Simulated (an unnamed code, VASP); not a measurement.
Given: the input of a run of the unnamed code on CuO (Tenorite).

input.yaml

```yaml
crystal:
  lattice:
    - [2.3573593924, -1.7226334429, 0.0]
    - [2.3573593924, 1.7226334429, 0.0]
    - [-0.8556569116, 0.0, 5.0913661947]
  atoms:
    - { symbol: Cu, position: [0.5, 0.0, 0.5] }
    - { symbol: Cu, position: [0.0, 0.5, 0.0] }
    - { symbol: O, position: [0.4184, 0.5816, 0.75] }
    - { symbol: O, position: [0.5816, 0.4184, 0.25] }
hamiltonian:
  xc: pbe
  pseudopotentials: { kind: nc, accuracy: stringent }
kpoints:
  mp_grid: { grid: [10, 10, 5] }
scf:
  occupations: { method: fermi_dirac, width: 0.05 }
output:
  forces: true
  stress: true
  eigenvalues: true
```

Potentials or basis: PseudoDojo stringent (PBE files).

The run is started by

```console
$ dft run input.yaml --threads 2 --pin off --max-ram 5120MiB --backend cpu --events-out ev --progress --plain --runs-dir out
```

Task: Translate it to VASP 6.6.1. Potentials there: VASP PAW PBE potentials, release 64 (Cu, O).

Result: As run (the cutoff follows the program's own potentials):

File INCAR:

```
  PREC = Accurate
  ENCUT = 520
  EDIFF = 1E-6
  ISMEAR = -1
  SIGMA = 0.05
  LREAL = F
  LASPH = T
  NELM = 100
  ALGO = Normal
  ISIF = 2
  LWAVE = F
  LCHARG = T
  GGA = PE
  LELF = T
  LVHAR = T
  NBANDS = 25
```

The input KPOINTS:

```
Automatic mesh
0
Gamma
  10 10 5
```

Contents of POSCAR:

```
CuO
1.0
    2.3573593924     -1.7226334429      0.0000000000
    2.3573593924      1.7226334429      0.0000000000
   -0.8556569116      0.0000000000      5.0913661947
Cu O
2 2
Direct
    0.5000000000      0.0000000000      0.5000000000
    0.0000000000      0.5000000000      0.0000000000
    0.4184000000      0.5816000000      0.7500000000
    0.5816000000      0.4184000000      0.2500000000
```

Potentials or basis: VASP PAW PBE potentials, release 64 (Cu, O).

Run with:

```sh
$ cat potpaw_PBE.64/Cu/POTCAR potpaw_PBE.64/O/POTCAR > POTCAR
$ mpirun -np 1 vasp_std > vasp.out
```

Both were run:

|  | VASP | unnamed code | unnamed code less VASP |
| --- | --- | --- | --- |
| gap on the k mesh at the Fermi level (eV) | none | none | - |
| pressure (GPa) | 2.9 | 2.0 | -0.85 |
| largest component of the traceless stress (GPa) | 1.63 | 2.08 | +0.456 |
| rms of the force components (eV/Å) | 0.114 | 0.134 | +0.0197 |

Atom by atom the forces differ by 0.020 eV/Å (rms over components). A gap of «none» marks a metal or a gap that the smearing closes. The two sets of potentials don't hold the same shells in valence.

Caveats: the run has no spin polarisation; semilocal functionals often make such compounds metallic where correlation or magnetic order opens a gap, which also shifts bond lengths. With open d or f shells a metallic result of PBE can be an artefact of self-interaction; +U or a hybrid may open a gap.

Run times:

- unnamed code: 18 s of wall time on 2 threads of an Arm Neoverse V1, started by `dft run input.yaml --threads 2 --pin off --max-ram 5120MiB --backend cpu --events-out ev --progress --plain --runs-dir out`.

Each run was timed once on a shared host, so it is rough. A run may also have computed things that aren't shown. The unnamed code was a development build.
